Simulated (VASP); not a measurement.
## Te2Pd: single point with PBEsol+U

The system is Te2Pd.

```
Pd Te
1.0
     4.02800    0.00000    0.00000
    -2.01400    3.48835    5.11800
     0.00000    0.00000   10.23600
Pd Te
2 4
Direct
  0.00000 0.00000 0.00000
  0.00000 0.00000 0.50000
  0.33333 0.66667 0.79167
  0.66667 0.33333 0.20833
  0.33333 0.66667 0.29167
  0.66667 0.33333 0.70833
```

```json
{"Program": "VASP 6.6.1", "Task": "single point", "Functional": "PBEsol", "Potentials or basis": "VASP PAW PBE potentials, release 64 (Pd, Te)", "Cutoff": "450 eV", "k mesh": "7 × 7 × 4", "Occupations": "gaussian, width 0.05 eV", "Spin": "non-collinear spin, ferromagnetic start, spin-orbit coupling", "Starting moments": "[[0.0, 0.0, 4.0], [0.0, 0.0, -4.0], [0.0, 0.0, 0.0], [0.0, 0.0, 0.0], [0.0, 0.0, 0.0], [0.0, 0.0, 0.0]] μB", "Hubbard terms": "Pd d U = 2.5 eV"}
```

```json
{"Pressure": "1.8 GPa", "Largest force": "0.671 eV/Å", "Net moment": "0.00 μB per cell", "Valence electrons inside the program's atomic spheres": "Pd 9.88; Te 3.32"}
```

Forces on the atoms (eV/Å):
```
Pd   0.000  0.000  0.000
Pd   0.000  0.000  0.000
Te   0.000 -0.003  0.671
Te   0.000  0.003 -0.671
Te   0.000 -0.003  0.671
Te   0.000  0.003 -0.671
```

Stress tensor (GPa, compression positive):
```
 1.66  0.00  0.00
 0.00  1.88 -0.03
 0.00 -0.03  1.84
```

Moments on the atoms (μB; x, y, z):
```
Pd  0.00 0.00 0.00
Pd  0.00 0.00 0.00
Te  0.00 0.00 0.00
Te  0.00 0.00 0.00
Te  0.00 0.00 0.00
Te  0.00 0.00 0.00
```

Wall time 61 min on 1 thread of Intel(R) Xeon(R) Platinum 8488C (Sapphire Rapids), on a shared host, peak memory 1.8 GiB.

Caveat: the PAW data sets were made with another functional, which shifts forces and pressure a little; the U is typed as a test and isn't derived for this compound. The state reached can hang on the start; a lower one may exist.
